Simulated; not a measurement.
## Sr2NCl: strain and displacement

```xyz
4
Lattice="1.9443 1.1225 6.9659 -1.9443 1.1225 6.9659 0.0000 -2.2451 6.9659" Properties=species:S:1:pos:R:3 pbc="T T T"
Sr    0.0000    0.0000    4.8232
Sr    0.0000    0.0000   16.0745
N     0.0000    0.0000   10.4489
Cl    0.0000    0.0000    0.0000
```

Atoms are numbered in the order listed.

Conventional cell: a = 3.889 Å, b = 3.889 Å, c = 20.898 Å, α = 90.00°, β = 90.00°, γ = 120.00°. Sr (atom 1) is surrounded by 3 N at 2.61 Å. Around N (atom 3) lie 6 Sr at 2.61 Å. Cl (atom 4) has 6 Sr at 3.10 Å as nearest neighbours.

The cell is COD entry 1528370, as deposited and not checked against the literature; nothing was relaxed.

Method: DFT, PBEsol, all-electron LAPW, scalar-relativistic.

Sampling and basis: a Γ-centred 9×9×9 k mesh, Fermi–Dirac smearing of 0.02 eV, basis error target 1 meV/atom, no spin polarisation.

The unchanged cell is at -1.21 GPa.

Semilocal functionals give too small gaps.

x, y and z are the Cartesian axes of the cell as listed; fractional coordinates follow a strain, and an engineering shear is twice the off-diagonal strain component.

With equal xy, yz and zx engineering shear strains of -2 %: energy change +3 meV/atom; stress change (xx, yy, zz, yz, xz, xy) 0.18, 0.04, 0.13, 0.80, 0.87, 0.79 GPa, compression positive; change of the force on Sr1 (0.039, 0.063, 0.003) eV/Å; gap on the k mesh 1.83 → 1.74 eV.

With equal xy, yz and zx engineering shear strains of -1 %: energy change under 1 meV/atom; stress change (xx, yy, zz, yz, xz, xy) 0.06, 0.00, 0.03, 0.39, 0.42, 0.38 GPa, compression positive; change of the force on Sr1 (0.019, 0.031, 0.001) eV/Å; gap on the k mesh 1.83 → 1.79 eV.

With equal xy, yz and zx engineering shear strains of +1 %: energy change under 1 meV/atom; stress change (xx, yy, zz, yz, xz, xy) 0.01, 0.05, 0.03, -0.37, -0.40, -0.36 GPa, compression positive; change of the force on Sr1 (-0.019, -0.029, 0.001) eV/Å; gap on the k mesh 1.83 → 1.80 eV.

Question: With this change (equal xy, yz and zx engineering shear strains of +2 %), what becomes of the energy and stress and forces and gap?

Answer: Energy change +3 meV/atom; stress change (xx, yy, zz, yz, xz, xy) 0.07, 0.14, 0.12, -0.74, -0.77, -0.70 GPa, compression positive; change of the force on Sr1 (-0.038, -0.057, 0.003) eV/Å; gap on the k mesh 1.83 → 1.78 eV.

Time and hardware: 5 timed runs behind this (inputs of 4 atoms) needed 1.9 to 5.1 min of wall time each (median 4.8 min), on one thread of Arm Neoverse V1. Launch command: `dft run input.yaml --threads 1 --pin off --max-ram 4096MiB --backend cpu --events-out ev --progress --plain --runs-dir out`. The hosts were shared with other jobs. The program was a development build.
